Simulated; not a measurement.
The system is CuO (Tenorite).

```
Cu O
1.0
     2.34185   -1.71130    0.00000
     2.34185    1.71130    0.00000
    -0.85003    0.00000    5.05787
Cu O
2 2
Direct
  0.50000 0.00000 0.50000
  0.00000 0.50000 0.00000
  0.41840 0.58160 0.75000
  0.58160 0.41840 0.25000
```

Program: an electronic-structure code. Alike in all runs: task band structure; no spin polarisation; cell as given; k mesh 10 × 10 × 5; smearing fermi-dirac 0.05 eV.

Task: Order these runs on this cell by their pressure, lowest first.
A. level LDA+U; potentials or basis built-in PAW; U Cu d U = 5.3 eV; cutoff (eV) 420; hubbard projectors ortho-atomic (the default); double counting fll (the default)
B. level PBE; potentials or basis NC; cutoff (eV) 1252
C. level r2SCAN; potentials or basis built-in PAW; cutoff (eV) 500

Result: A (-6.9 GPa), C (-1.3 GPa), B (5.8 GPa).

Caveats: the run has no spin polarisation; the PAW data sets come from PBE, with cores solved anew for the run's functional, which leaves a small shift of forces and pressure (some runs); U without spin polarisation on a metal has little footing (some runs).

Wall times with 4 atoms in the input: LDA+U band structure, 4.4 s; r2SCAN band structure, 5.2 s; PBE band structure, 8.9 s. They ran on 2 threads of AMD EPYC 9R45 (Zen 5). The times give a sense of scale, and aren't a controlled comparison. The hosts were shared with other jobs. The program was a development build.
